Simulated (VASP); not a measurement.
A run of VASP 6.6.1:

Contents of INCAR:

```
SYSTEM = Li3BrO
PREC = Accurate ; ENCUT = 520
EDIFF = 1E-7 ; ISMEAR = -1
SIGMA = 0.05 ; LREAL = .False.
LASPH = .True. ; NELM = 60
ALGO = Fast ; ISIF = 2
LWAVE = .False. ; LCHARG = .True.
GGA = PE ; LELF = .True.
LVHAR = .True. ; NBANDS = 19
```

File KPOINTS:

```
Automatic mesh
0
Gamma
  4 4 4
  0 0 0
```

The input POSCAR:

```
Li3BrO
1.0
    4.1355496077      0.0000000000      0.0000000000
    0.0000000000      4.1355496077      0.0000000000
    0.0000000000      0.0000000000      4.1355496077
Li Br O
3 1 1
Direct
    0.5000000000      0.0000000000      0.0000000000
    0.0000000000      0.5000000000      0.0000000000
    0.0000000000      0.0000000000      0.5000000000
    0.5000000000      0.5000000000      0.5000000000
    0.0000000000      0.0000000000      0.0000000000
```

Potentials or basis: VASP PAW PBE potentials, release 64 (Li_sv, Br, O).

Run with:

```console
$ cat potpaw_PBE.64/Li_sv/POTCAR potpaw_PBE.64/Br/POTCAR potpaw_PBE.64/O/POTCAR > POTCAR
$ mpirun -np 1 vasp_std > vasp.out
```

Hardware: 1 thread of Intel(R) Xeon(R) Platinum 8259CL CPU @ 2.50GHz (Skylake/Cascade Lake) (shared host).

Estimate the wall time of this run.

Run time: 23 s on 1 thread of Intel(R) Xeon(R) Platinum 8259CL CPU @ 2.50GHz (Skylake/Cascade Lake) (shared host), peak memory 0.17 GiB. Counts: scf iterations 24, k points 10.
